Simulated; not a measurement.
Relaxed bulk Si2Mo, space group I4/mmm (No. 139):

```cif
data_structure
_symmetry_space_group_name_H-M 'P 1'
_symmetry_Int_Tables_number 1
_cell_length_a 4.5146
_cell_length_b 4.5146
_cell_length_c 4.5146
_cell_angle_alpha 138.621
_cell_angle_beta 138.621
_cell_angle_gamma 59.953
_cell_volume 39.80
loop_
_atom_site_label
_atom_site_type_symbol
_atom_site_fract_x
_atom_site_fract_y
_atom_site_fract_z
_atom_site_occupancy
Si1 Si 0.33506 0.33506 0.00000 1
Si2 Si 0.66494 0.66494 0.00000 1
Mo1 Mo 0.00000 0.00000 0.00000 1
```

Level of theory: DFT PBEsol, scalar-relativistic, plane waves, PAW. Cutoff 420 eV, k spacing 0.19 to 0.25 Å⁻¹, dipole correction; no spin polarisation.

Slabs with different planes and terminations (top/bottom plane) are cut from it in 1×1 cells and relaxed. Each holds whole formula units counted by Si and an excess Δn of Mo (negative: a deficit); ΔE is its energy over those formula units in the bulk and the excess in the standard state of Mo. The formation energy of Si2Mo is -1.810 eV a formula unit (uncorrected), so Δμ(Mo) runs from -1.810 eV to 0 if no other compound intervenes.

| slab | A (Å²) | Δn(Mo) | ΔE (eV) |
| --- | --- | --- | --- |
| (001) Si/Si, Si6Mo3 | 10.18 | 0 | 3.344 |
| (001) Mo/Mo, Si4Mo3 | 10.18 | +1.00 | 4.809 |
| (101) Mo/Si, Si8Mo4 | 13.47 | 0 | 5.960 |
| (211) Si/Si, Si16Mo8 | 28.36 | 0 | 9.192 |
| (112) Mo/Si, Si12Mo6 | 20.37 | 0 | 7.259 |
| (110) Si2Mo/Si2Mo, Si10Mo5 | 17.64 | 0 | 5.354 |
| (101) Si/Si, Si8Mo4 | 13.47 | 0 | 4.244 |
| (101) Si/Si, Si8Mo3 | 13.47 | -1.00 | 6.049 |
| (112) Si/Si, Si12Mo6 | 20.37 | 0 | 7.065 |

(1) Work out each slab's surface energy at the Mo-rich and Mo-poor ends.

(2) Does the lowest surface change with the conditions?

Only the planes named were cut, so another facet can lie lower still. Reconstructions in larger cells weren't sought.

Answers

(1) γ = [ΔE − Δn·Δμ(Mo)]/(2A) × 16.02 J/m² per eV/Å², the mean of both faces:

```csv
slab,Mo-rich (J/m²),Mo-poor (J/m²)
"(001) Si/Si, Si6Mo3",2.63,2.63
"(001) Mo/Mo, Si4Mo3",3.78,5.21
"(101) Mo/Si, Si8Mo4",3.54,3.54
"(211) Si/Si, Si16Mo8",2.60,2.60
"(112) Mo/Si, Si12Mo6",2.85,2.85
"(110) Si2Mo/Si2Mo, Si10Mo5",2.43,2.43
"(101) Si/Si, Si8Mo4",2.52,2.52
"(101) Si/Si, Si8Mo3",3.60,2.52
"(112) Si/Si, Si12Mo6",2.78,2.78
```

(2) No: among these slabs (110) Si2Mo/Si2Mo, Si10Mo5 is lowest at both ends, and since each γ is a straight line in Δμ, throughout the range.

The (110) surface is lowest because it is the dense, pseudo-hexagonal MoSi2 layer of this structure: cleaving between such layers leaves many strong Mo–Si bonds intact within the plane. Elsewhere, exposing Mo generally costs energy. At equal composition, (101) falls from 3.54 to 2.52 J/m² when Mo/Si termination gives way to Si/Si, whereas (112) barely changes. The probable reason is the loss of directional Mo d–Si p bonding, which Si-covered faces better preserve around the metal. Si termination alone is no guarantee, however: under Mo-rich conditions the Mo-deficient (101) slab, at 3.60 J/m², is costlier than the Mo/Si one. It only draws level with its stoichiometric Si/Si counterpart at the Mo-poor end, so there is no clear drive to remove Mo from that face.

Mo5Si3 is a known neighbouring phase, so equilibrium with it should cut off the Mo-rich end before elemental Mo is reached. This makes Mo-terminated (001) still less accessible, but leaves the preference for (110) among these slabs intact.

Cost: 26 of the runs behind this took 0.53 s to 20 min of wall time each (median 92 s), on 1 to 4 threads of various AMD EPYC, Arm Neoverse and Intel Xeon processors (where recorded). Among them: PBEsol single point (14 runs, 3 to 24 atoms), 3 s to 5.2 min each on 1 to 2 threads; PBEsol cell relaxation (3 atoms), 3.2 min on one thread; PBEsol relaxation (9 runs, 7 to 24 atoms), 2.1 to 20 min each on 1 to 2 threads. Launch command of the longest: `dft run input.yaml --threads 1 --pin off --max-ram 2560MiB --backend cpu --events-out ev --progress --plain --runs-dir out`. This isn't a like-for-like benchmark. Some hosts were shared, so the times are rough. The program was a development build.
